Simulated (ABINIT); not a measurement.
Cu3Pd, 4 atoms in the cell. The structure is cubic, space group Pm-3m (No. 221). Conventional cell: a = 3.690 Å, b = 3.690 Å, c = 3.690 Å, α = 90.00°, β = 90.00°, γ = 90.00°. Around Pd (site symmetry m-3m) lie 12 Cu at 2.61 Å. Cu (site symmetry 4/mmm) is surrounded by 4 Pd at 2.61 Å and 8 Cu at 2.61 Å. 

- Program: ABINIT 10.8.3 (patched build)
- Task: equation of state
- Functional: PBEsol
- Potentials or basis: PseudoDojo NC SR PBEsol v0.4.1 standard
- Cutoff: 1252 eV
- k mesh: 7 × 7 × 7
- Occupations: fermi-dirac, width 0.05 eV
- Spin: no spin polarisation

Potentials or basis: PseudoDojo NC SR PBEsol v0.4.1 standard.

Command:

```bash
$ abinit run.abi > log 2>&1
```

Hardware: 1 thread of Intel(R) Xeon(R) 6975P-C (Granite Rapids), with other jobs on the host.

Estimate the wall time of this run.

Wall time 17 min on 1 thread of Intel(R) Xeon(R) 6975P-C (Granite Rapids), on a shared host, peak memory 0.17 GiB. Counts: scf iterations 79, mpi ranks 1, k points 20, bands 45, plane waves 4785.
